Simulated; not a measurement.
Vibrational response of TiNi

Method: DFT PBE, scalar-relativistic, plane waves, PAW. Settings: 420 eV plane-wave cutoff, Γ-centred 18×18×18 mesh, Fermi-Dirac smearing of 0.15 eV. No spin polarisation. Phonons by linear response, acoustic sum rule imposed.

Equilibrium structure at this level:
```xyz
2
Lattice="3.0144 0.0000 0.0000 0.0000 3.0144 0.0000 0.0000 0.0000 3.0144" Properties=species:S:1:pos:R:3 pbc="T T T"
Ti    1.5072    1.5072    1.5072
Ni    0.0000    0.0000    0.0000
```

It was relaxed at this level from a cell as deposited in COD. In a metal, frequencies depend on the k mesh and the smearing, soft modes most.

Optical modes at Γ:
```csv
frequency (THz),degeneracy
5.86,3
```

All 3 optical modes at Γ are real: no displacement of atoms at fixed cell lowers the energy to second order. Strains and modes at other wave vectors aren't tested by this run.

Cost: the PBE phonon run behind this took 69 s (wall time) on one thread of Arm Neoverse V2, with a peak memory of 1.2 GiB. The host was shared, and the program was a development build.
